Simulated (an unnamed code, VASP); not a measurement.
HgS: VASP and the unnamed code over several settings

```
CELL_PARAMETERS angstrom
0.00000 2.98323 2.98323
2.98323 0.00000 2.98323
2.98323 2.98323 0.00000
ATOMIC_POSITIONS crystal
Hg 0.00000 0.00000 0.00000
S 0.75000 0.75000 0.75000
```

Change from the starting cell: volume scaled by 1.06.

Single points on this cell with VASP 6.6.1 and the unnamed code. Each row is one pair of runs. Alike in all rows: spin: off; k mesh: 8 × 8 × 8; smearing: fermi-dirac, width 0.05 eV; VASP's potentials, cutoff: VASP PAW PBE potentials, release 64 (Hg, S), 520 eV.

| level | unnamed code's potentials, cutoff | gap on the k mesh at the Fermi level (eV), VASP | gap on the k mesh at the Fermi level (eV), the unnamed code | pressure (GPa), VASP | pressure (GPa), the unnamed code |
| --- | --- | --- | --- | --- | --- |
| PBE | unnamed-code PAW, 420 eV | none | none | 0.9 | 0.7 |
| PBE | unnamed-code PAW large core, 420 eV | none | none | 0.9 | 0.6 |
| PBE | unnamed-code NC with PseudoDojo standard (PBE files), 898 eV | none | none | 0.9 | 0.7 |

Pressure (GPa): the two programs differ by at most 0.26.

A gap of «none» marks a metal or a gap that the smearing closes.

Caveats: this set keeps more shells in the core, which shifts pressures and gaps (unnamed code).

Wall times: PBE single point in the unnamed code (3 runs), 1.6 to 2.1 s each on 1 to 2 threads. They ran on various Arm Neoverse and Intel Xeon processors. The times give a sense of scale, and aren't a controlled comparison. The hosts were shared, and the unnamed code was a development build.
